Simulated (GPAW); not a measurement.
# In2Se3 (P-1) in GPAW: reference runs

Reference runs on In2Se3: the cell as given.

Everything below comes from runs of GPAW 26.7.0. Logs are shortened: lines on timing, memory, paths and dates and some standing lists are left out, and cuts for length are marked. The log counts tension as positive stress, the text compression.

**1. The crystal as given**

The typed cell holds 5 atoms: a = 3.975 Å, b = 3.976 Å, c = 9.864 Å, α = 89.81°, β = 89.90°, γ = 60.03°.

The cell comes from a database or a generator and needn't be the stable form of this composition.

**2. Single point, PBEsol**

File run.py:

```python
from ase import Atoms
from ase.dft.bandgap import bandgap
from ase.io import write
from ase.units import Bohr, GPa
from gpaw import GPAW, PW, setup_paths
from gpaw.elf import elf_from_dft_calculation

setup_paths.insert(0, '.')

atoms = Atoms(['In', 'In', 'Se', 'Se', 'Se'],
              cell=[[3.9754087609, 0.0, 0.0],
                    [1.986098734, 3.4440312671, 0.0],
                    [0.0164400351, 0.028333768, 9.864078364]],
              scaled_positions=[[0.66684806, 0.66583123, 0.1896293],
                                [0.33315194, 0.33416877, 0.8103707],
                                [0.6665612, 0.66881569, 0.67634528],
                                [0.3334388, 0.33118431, 0.32365472],
                                [0.0, 0.0, 0.0]],
              pbc=True)

calc = GPAW(mode=PW(600),
            xc='PBEsol',
            kpts={'size': (8, 8, 3), 'gamma': True},
            occupations={'name': 'fermi-dirac', 'width': 0.05},
            nbands=37,
            convergence={'density': 1e-05, 'energy': 1e-05},
            maxiter=150,
            txt='gpaw.txt')
atoms.calc = calc
energy = atoms.get_potential_energy()
forces = atoms.get_forces()
stress = atoms.get_stress()
calc.write('gs.gpw')
write('result.traj', atoms)
print(f'Energy: {energy:.6f} eV')
print('Forces (eV/A):')
print(forces.round(4))
print('Stress (GPa):', (stress / GPa).round(3))
print('Fermi level:', round(calc.get_fermi_level(), 4), 'eV')
print(f'Gap: {bandgap(calc)[0]:.4f} eV, direct: {bandgap(calc, direct=True)[0]:.4f} eV')

# fields on the real-space grid
write('density.cube', atoms, data=calc.get_pseudo_density() * Bohr**3)
write('potential.cube', atoms, data=calc.get_electrostatic_potential())
write('elf.cube', atoms, data=elf_from_dft_calculation(calc).data)
```

Potentials or basis: PAW data sets generated in the run's folder for this functional, pw.

Launch:

```
$ gpaw-setup -f PBEsol In Se
$ OMP_NUM_THREADS=1 python run.py
```

gpaw.txt:

```text
__  _  _
 | _ |_)|_||  |
 |__||  | ||/\| - 26.7.0

Input parameters:
  mode=PW(ecut=600.0),
  convergence={'density': 1e-05, 'energy': 1e-05},
  kpts=MonkhorstPack(size=(8, 8, 3), gamma=True),
  maxiter=150,
  nbands=37,
  occupations=Occupations(name='fermi-dirac', width=0.05),
  xc=XC(name='PBEsol')

Diagonalizing LCAO Hamiltonian
Converting LCAO to pw mode

             In
                   Se

             Se    In

       Se

Atoms  # Å, Bohr magnetons
|   | symbol |        x |        y |        z |    initial magnetic moments |
|---|--------|----------|----------|----------|-----------------------------|
| 0 |     In | 3.976518 | 2.298516 | 1.870518 | ( 0.0000,  0.0000,  0.0000) |
| 1 |     In | 2.001430 | 1.173849 | 7.993560 | ( 0.0000,  0.0000,  0.0000) |
| 2 |     Se | 3.989306 | 2.322586 | 6.671523 | ( 0.0000,  0.0000,  0.0000) |
| 3 |     Se | 1.988641 | 1.149779 | 3.192556 | ( 0.0000,  0.0000,  0.0000) |
| 4 |     Se | 0.000000 | 0.000000 | 0.000000 | ( 0.0000,  0.0000,  0.0000) |

Unit cell  # Å
| periodic |        x |        y |        z |  lengths |    angles |
|----------|----------|----------|----------|----------|-----------|
|      yes | 3.975409 | 0.000000 | 0.000000 | 3.975409 | 89.809726 |
|      yes | 1.986099 | 3.444031 | 0.000000 | 3.975668 | 89.904508 |
|      yes | 0.016440 | 0.028334 | 9.864078 | 9.864133 | 60.028876 |

Number of symmetries: 2
Symmetry operations  # r_c * U_cc + t_c -> r_c
|   | kind |            matrix            |
|---|------|------------------------------|
| 0 |  E   |  1, 0, 0,  0, 1, 0,  0, 0, 1 |
| 1 |  i   | -1, 0, 0,  0,-1, 0,  0, 0,-1 |

BZ-sampling:
  Number of BZ points: 192
  Number of IBZ points: 98

  Monkhorst-Pack size: [8, 8, 3]
  Monkhorst-Pack shift: [0.0625, 0.0625, 0.0]

K-points  # in reciprocal-cell coordinates
|     |                                coordinates |     weight |
|-----|--------------------------------------------|------------|
|   0 | (  0.00000000,   0.00000000,   0.00000000) | 0.00520833 |
|   1 | (  0.00000000,   0.00000000,   0.33333333) | 0.01041667 |
|   2 | (  0.00000000,   0.12500000,  -0.33333333) | 0.01041667 |
|   3 | (  0.00000000,   0.12500000,   0.00000000) | 0.01041667 |
|   4 | (  0.00000000,   0.12500000,   0.33333333) | 0.01041667 |
|   5 | (  0.00000000,   0.25000000,  -0.33333333) | 0.01041667 |
|   6 | (  0.00000000,   0.25000000,   0.00000000) | 0.01041667 |
|   7 | (  0.00000000,   0.25000000,   0.33333333) | 0.01041667 |
|   8 | (  0.00000000,   0.37500000,  -0.33333333) | 0.01041667 |
|   9 | (  0.00000000,   0.37500000,   0.00000000) | 0.01041667 |
| ... |                                            |            |
|  97 | (  0.50000000,   0.50000000,   0.33333333) | 0.01041667 |

Plane wave coefficients: 4538
Cutoff: 600.0 eV

Spin-components: 1 (collinear spins)
Bands:           37
Projectors:      27
Spin-degeneracy: 2
Datatype:        complex128

Parallelization:
  kpt:    1
  domain: 1
  band:   1

Density:
  Valence electrons: 44.0
  Components: 1
  Grid points: [24 24 56]
  Charge: 0.0  # |e|

Potential:
  Grid points: [24 24 56]

species:
  In:
    name:    Indium
    Z:       49.0
    valence: 13
    core:    36
    charge:  0.0  # [|e|]
    compensation charges:
      type: gauss
      rc: 0.36  # [Å]
      lmax: 2
    cutoffs:
      filter: 2.09  # [Å]
      core: 2.48  # [Å]
    projectors
    | kind |    occ | energy [eV] | rcut [Å] |
    |------|--------|-------------|----------|
    |   5s |  2.000 |      -8.248 |    1.185 |
    |   5p |  1.000 |      -2.521 |    1.244 |
    |   4d | 10.000 |     -18.596 |    1.148 |
    |    s |        |      18.964 |    1.185 |
    |    p |        |      24.691 |    1.244 |
    |    d |        |       8.615 |    1.148 |

    Using partial waves for In as LCAO basis

  Se:
    name:    Selenium
    Z:       34.0
    valence: 6
    core:    28
    charge:  0.0  # [|e|]
    compensation charges:
      type: gauss
      rc: 0.27  # [Å]
      lmax: 2
    cutoffs:
      filter: 1.77  # [Å]
      core: 2.67  # [Å]
    projectors
    | kind |    occ | energy [eV] | rcut [Å] |
    |------|--------|-------------|----------|
    |   4s |  2.000 |     -17.281 |    0.847 |
    |   4p |  4.000 |      -6.511 |    1.005 |
    |    s |        |       9.930 |    0.847 |
    |    p |        |      20.700 |    1.005 |
    |    d |        |       0.000 |    0.847 |

    Using partial waves for Se as LCAO basis

Reference energy: -517980.213261  # eV

eigensolver:
  PPCG
  Converge bands: occupied
  niter=2

density mixing:
  MSR1-Mixer
  Pratt-step length: 0.05
  Maximum mixing coefficient: 0.75
  Old densities: 10
  SVD Regularization: 0.005
  Good broyden scale: 1.0
  Trust region scale: 1.0
  Backstep threshold: 4.0
  History deletion threshold: 6.0
  Fourier metric: weight=20.0, sigma=0.015

occupation numbers:
  Fermi-Dirac:
    width: 0.0500  # eV

poisson solver:
  ecut: 4800.0  # eV

xc functional:
  name: PBEsol with 2 nearest neighbor stencil

convergence criteria:
- Maximum integral of absolute [dens]ity change: 1e-05 electrons / valence electron
- Maximum [total energy] change in last 3 cyles: 1e-05 eV / valence electron
- Maximum integral of absolute [eigenst]ate change: 4e-08 eV^2 / valence electron
maximum number of iterations: 150

SCF iterations
|iter     | |      energy | eigst |  dens |
|---------|-|-------------|-------|-------|
|iter:   1| |  -20.840149 | +0.03 |       |
|iter:   2| |  -20.765527 | -1.92 | -1.22 |
|iter:   3| |  -20.464319 | -1.86 | -1.26 |
|iter:   4| |  -20.324476 | -2.47 | -1.57 |
|iter:   5| |  -20.301597 | -3.21 | -1.95 |
|iter:   6| |  -20.300147 | -4.40 | -2.36 |
|iter:   7| |  -20.300162 | -5.24 | -3.05 |
|iter:   8| |  -20.300176c| -6.33 | -3.56 |
|iter:   9| |  -20.300175c| -7.30 | -4.25 |
|iter:  10| |  -20.300176c| -7.72c| -4.94 |
|iter:  11| |  -20.300176c| -8.28c| -5.61c|

Converged in 11 steps
Energy contributions relative to reference atoms: (reference = -517980.213261)

Energy contributions:
  Kinetic:          46.995724
  Coulomb:         -44.054667
  Zero:              0.168505
  External:          0.000000
  Xc:              -23.407780
  Entropy:          -0.003915
  Spinorbit:         0.000000
  ----------------------------
  Free energy:     -20.302133
  Extrapolated:    -20.300176

dipole moment: (-22.025386, -12.793719, -36.343600)  # |e|*Ang

Fermi level: 4.385
Eigenvalues  # (at kpt = [0.000, 0.000, 0.000])
| band index |      eig [eV] | occ [0-2] |
|------------|---------------|-----------|
|          0 |        -9.558 |     2.000 |
|        ... |               |           |
|         14 |         0.764 |     2.000 |
|         15 |         3.737 |     2.000 |
|         16 |         3.742 |     2.000 |
|         17 |         3.901 |     2.000 |
|         18 |         3.908 |     2.000 |
|         19 |         4.101 |     1.993 |
[... 8 lines left out ...]
|         28 |        10.436 |     0.000 |
|         29 |        10.444 |     0.000 |
|        ... |               |           |
|         36 |        15.188 |     0.000 |

Gap: 0.157 eV
Transition (v -> c):
  (s=0, k=50, n=21, [0.25, 0.12, 0.00]) -> (s=0, k=11, n=22, [0.00, 0.50, 0.00])
Direct/indirect transitions are different
Direct gap: 0.509 eV
Transition at: (s=0, k=11, n=21, [0.00, 0.50, 0.00])

Forces  # eV/Ang
|        x |        y |        z |
|----------|----------|----------|
| -0.00261 | -0.00330 | -0.11152 |  # In   0
|  0.00261 |  0.00330 |  0.11152 |  # In   1
| -0.00125 | -0.00145 |  0.01776 |  # Se   2
|  0.00125 |  0.00145 | -0.01776 |  # Se   3
|  0.00000 |  0.00000 |  0.00000 |  # Se   4

Stress tensor  # eV/Ang^3
|         x |         y |        z |
|-----------|-----------|----------|
|  0.008011 | -0.000037 | 0.000023 |
| -0.000037 |  0.008024 | 0.000039 |
|  0.000023 |  0.000039 | 0.006368 |

# Writing to gs.gpw (mode='')
```

Run time: 4.6 min. Hardware: 1 thread of Arm Neoverse V2, shared host; peak memory 0.55 GiB.

What came out:

```
Free energy            : -20.3021 eV
Pressure               : -1.2 GPa
Largest force          : 0.112 eV/Å
Band gap on the k mesh : 0.16 eV, indirect (least direct gap 0.51 eV)
```

Forces in eV/Å, atoms in the order of the input:
```
In  -0.003 -0.003 -0.112
In   0.003  0.003  0.112
Se  -0.001 -0.001  0.018
Se   0.001  0.001 -0.018
Se   0.000  0.000  0.000
```

Levels at points of the mesh, in eV from the valence-band top:
| k point | band 19 | band 20 | band 21 | band 22 | band 23 | band 24 | band 25 | band 26 |
| --- | --- | --- | --- | --- | --- | --- | --- | --- |
| (0.00, 0.00, 0.00) | -0.35 | -0.15 | -0.15 | -0.14 | 0.94 | 2.86 | 3.11 | 5.03 |
| (0.00, 0.50, 0.00) | -1.72 | -1.30 | -0.62 | -0.35 | 0.16 | 2.86 | 3.93 | 5.23 |
| (0.50, 0.00, 0.00) | -1.71 | -1.30 | -0.63 | -0.35 | 0.16 | 2.86 | 3.93 | 5.23 |
| (0.50, 0.50, 0.00) | -1.71 | -1.31 | -0.63 | -0.35 | 0.16 | 2.86 | 3.93 | 5.23 |

Caveat: spin-orbit coupling is left out, which moves the levels of the heavy elements; an odd mesh through Γ misses points on the zone boundary, where band edges often lie.
